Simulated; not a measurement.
## Symmetry broken, then relaxed in NbRu

Computed with DFT PBEsol, scalar-relativistic, plane waves, PAW. The runs took a 420 eV cutoff, a Γ-centred 12×12×4 mesh and Gaussian smearing (0.15 eV). No spin polarisation. Energies are free energies at this smearing, counted from the undisturbed cell; pressure is positive in compression.

Zero of the scan (relaxed at this level; it needn't be the usual structure):

```
CELL_PARAMETERS angstrom
2.27891 -1.61347 0.00387
2.27891 1.61347 0.00387
-0.01425 0.00000 8.38993
ATOMIC_POSITIONS crystal
Nb 0.00000 0.00000 0.50000
Nb 0.00000 0.00000 0.00000
Ru 0.50000 0.50000 0.25000
Ru 0.50000 0.50000 0.75000
```

The atoms are displaced (Å, in the unstrained cell):

```tsv
atom	ux	uy	uz
Nb1	-0.109	-0.009	-0.028
Nb2	0.036	0.003	0.009
Ru3	0.036	0.003	0.009
Ru4	0.036	0.003	0.009
```

The atoms are then relaxed in that fixed cell.

Problem. Does the relaxation return to the undisturbed structure?

Solution. Yes (up to a choice of domain or origin): same space group and volume, and an energy 0.0 meV/atom from it. The disturbance itself cost 9.2 meV/atom. The final space group reads Cmmm (tolerance 0.05 Å) and the volume changes by 0.00 %.

Final structure:

```
CELL_PARAMETERS angstrom
2.27891 -1.61347 0.00387
2.27891 1.61347 0.00387
-0.01425 0.00000 8.38993
ATOMIC_POSITIONS crystal
Nb 0.00021 0.00008 0.50002
Nb 0.00006 0.00008 0.00000
Ru 0.49986 0.49958 0.24999
Ru 0.49987 0.50026 0.75000
```

The relaxation, step by step (energy from the first step):

```tsv
step	ΔE (meV/atom)	largest force component (eV/Å)	pressure (GPa)
1	0.0	0.438	n/a
2	-5.2	0.229	n/a
3	-9.1	0.006	n/a
4	-9.1	0.006	n/a
```

Frames along the relaxation (Å, eV/Å):

```xyz
4
Lattice="2.279 -1.613 0.004 2.279 1.613 0.004 -0.014 0.000 8.390" Properties=species:S:1:pos:R:3:forces:R:3 pbc="T T T" step=1
Nb   -0.116   -0.009    4.167    0.386    0.056    0.438
Nb    0.036    0.003    0.009    0.084   -0.004   -0.056
Ru    2.312    0.003    2.111   -0.252   -0.030   -0.231
Ru    2.304    0.003    6.306   -0.218   -0.022   -0.152
4
Lattice="2.279 -1.613 0.004 2.279 1.613 0.004 -0.014 0.000 8.390" Properties=species:S:1:pos:R:3:forces:R:3 pbc="T T T" step=2
Nb    0.035    0.000    4.209   -0.227    0.001   -0.208
Nb    0.021    0.000   -0.009   -0.187    0.003    0.105
Ru    2.248    0.001    2.096    0.186   -0.008    0.077
Ru    2.232   -0.001    6.297    0.229    0.003    0.026
4
Lattice="2.279 -1.613 0.004 2.279 1.613 0.004 -0.014 0.000 8.390" Properties=species:S:1:pos:R:3:forces:R:3 pbc="T T T" step=3
Nb   -0.006    0.000    4.195   -0.004    0.001   -0.003
Nb    0.000    0.000    0.000   -0.003    0.000    0.000
Ru    2.274    0.000    2.101    0.006    0.002    0.002
Ru    2.268    0.001    6.296    0.000   -0.004    0.001
4
Lattice="2.279 -1.613 0.004 2.279 1.613 0.004 -0.014 0.000 8.390" Properties=species:S:1:pos:R:3:forces:R:3 pbc="T T T" step=4
Nb   -0.006    0.000    4.195   -0.004    0.001   -0.003
Nb    0.000    0.000    0.000   -0.003    0.000    0.000
Ru    2.274    0.000    2.101    0.006    0.002    0.002
Ru    2.268    0.001    6.296    0.000   -0.004    0.001
```

Cost: 3 runs of about 7.2 core-minutes in all, on Intel Xeon Processor @ 2.50GHz (Skylake/Cascade Lake) (shared hosts).